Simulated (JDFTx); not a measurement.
The system is CrBr2.

```
Br Cr
1.0
     3.74467   -1.83106    0.00000
     3.74467    1.83106    0.00000
    -0.72685    0.00000    6.46595
Br Cr
2 1
Direct
  0.35423 0.35423 0.76677
  0.64577 0.64577 0.23323
  0.00000 0.00000 0.00000
```

The cell is a database's computed one.

| Item | Value |
| --- | --- |
| Program | JDFTx 1.7.0 (patched build) |
| Task | relaxation of cell and atoms |
| Functional | PBEsol |
| Potentials or basis | PseudoDojo-SR-PBEsol-0.4.1-standard with smoothed tails |
| Cutoff | 1279 eV |
| Density cutoff | 10231 eV |
| k mesh | 3 × 3 × 2 |
| Occupations | fermi-dirac, width 0.05 eV |
| Spin | collinear spin, ferromagnetic start |
| Starting moments | [0.0, 0.0, 3.0] μB |

At the start: pressure -2.1 GPa; volume 29.56 Å³/atom.

Q: How do energy, volume and symmetry change on relaxing?

A: Over 15 steps the energy falls by 12.9 meV/atom and the volume is 28.00 Å³/atom (-5.3 %); space group C2/m (No. 12, to 0.05 Å); moment 4.00 μB per cell.

The path:
```tsv
step	energy change (eV)	largest force (eV/Å)	pressure (GPa)	volume (Å³)
1	0.0000	0.4053	-2.15	88.67
2	-0.0150	0.2798	-1.63	88.18
3	-0.0304	0.0559	-0.57	87.08
4	-0.0324	0.0470	-0.32	86.65
5	-0.0343	0.0521	-0.14	86.15
6	-0.0366	0.0510	0.06	85.34
7	-0.0380	0.0324	0.08	84.71
8	-0.0384	0.0335	0.13	84.27
9	-0.0385	0.0375	0.18	84.02
10	-0.0386	0.0248	0.16	83.72
11	-0.0386	0.0050	0.05	83.57
12	-0.0387	0.0060	0.01	83.70
13	-0.0388	0.0073	-0.02	83.90
14	-0.0388	0.0020	-0.01	84.03
15	-0.0388	0.0021	0.00	83.99
```

Final structure:
```yaml
crystal:
  lattice:
    - [3.62807, -1.80651, 0.01184]
    - [3.62807, 1.80651, 0.01184]
    - [-0.68420, 0.00000, 6.40532]
  atoms:
    - { symbol: Br, position: [0.34962, 0.34962, 0.77224] }
    - { symbol: Br, position: [0.65038, 0.65038, 0.22776] }
    - { symbol: Cr, position: [0.00000, 0.00000, 0.00000] }
```

Caveat: the k mesh is coarse (spacing up to 0.64 Å⁻¹), so the values aren't converged; this functional lacks dispersion, which binds the layers, so the pressure and a relaxed spacing across them are unreliable.

Timing: a run of the PBEsol cell relaxation behind this (3 atoms in its input) took 20 min (wall time) on 2 threads of Arm Neoverse V1. The command was `jdftx -c 2 -i CrBr2.in -o CrBr2.out`. The host was shared with other jobs.
